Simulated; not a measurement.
MoPt2:

```
Pt Mo
1.0
    -1.37400    1.95750    4.11900
     1.37400   -1.95750    4.11900
     1.37400    1.95750   -4.11900
Pt Mo
2 1
Direct
  0.35300 0.35300 0.00000
  0.64700 0.64700 0.00000
  0.00000 0.00000 0.00000
```

```yaml
Program: an electronic-structure code
Task: relaxation of cell and atoms
Functional: PBEsol
Dispersion: D4
Potentials_or_basis: built-in PAW
Cutoff: "420 eV (not typed: the program's choice for these potentials)"
k_mesh: 12 × 12 × 12
Occupations: fermi-dirac, width 0.05 eV
Spin: no spin polarisation
```

At the start: volume 14.77 Å³/atom.

Where does the relaxation end?

It ends after 7 steps and the volume is 14.67 Å³/atom (-0.7 %); space group Immm (No. 71, to 0.05 Å).

The path:
| step | energy change (eV) | largest force (eV/Å) | volume (Å³) |
| --- | --- | --- | --- |
| 1 | 0.0000 | 4.9296 | 44.31 |
| 2 | -0.4863 | 1.4788 | 43.12 |
| 3 | -0.5727 | 0.2350 | 44.78 |
| 4 | -0.5908 | 0.0547 | 44.14 |
| 5 | -0.5917 | 0.0013 | 44.00 |
| 6 | -0.5918 | 0.0000 | 44.00 |
| 7 | -0.5916 | 0.0000 | 44.00 |

Final structure:
```cif
data_structure
_symmetry_space_group_name_H-M 'P 1'
_symmetry_Int_Tables_number 1
_cell_length_a 4.7548
_cell_length_b 4.7548
_cell_length_c 4.7548
_cell_angle_alpha 146.527
_cell_angle_beta 131.490
_cell_angle_gamma 60.223
_cell_volume 44.00
loop_
_atom_site_label
_atom_site_type_symbol
_atom_site_fract_x
_atom_site_fract_y
_atom_site_fract_z
_atom_site_occupancy
Pt1 Pt 0.33654 0.33654 0.00000 1
Pt2 Pt 0.66346 0.66346 0.00000 1
Mo1 Mo 0.00000 0.00000 0.00000 1
```

Caveat: the plane-wave basis is chosen anew once the cell has moved, so the energies of steps on either side of that aren't comparable; pairwise dispersion overbinds metals, which lowers pressure and volume; the PAW data sets come from PBE, with cores solved anew for the run's functional, which leaves a small shift of forces and pressure.

Timing: the PBEsol+D4 cell relaxation behind this (3 atoms in its input) needed 58 s of wall time on 2 threads of AMD EPYC 7R43 (Zen 3), with a peak memory of 0.63 GiB. Launch command: `dft run input.yaml --threads 2 --pin off --max-ram 5632MiB --backend cpu --events-out ev --progress --plain --runs-dir out`. The host was shared, so the time is rough. The program was a development build.
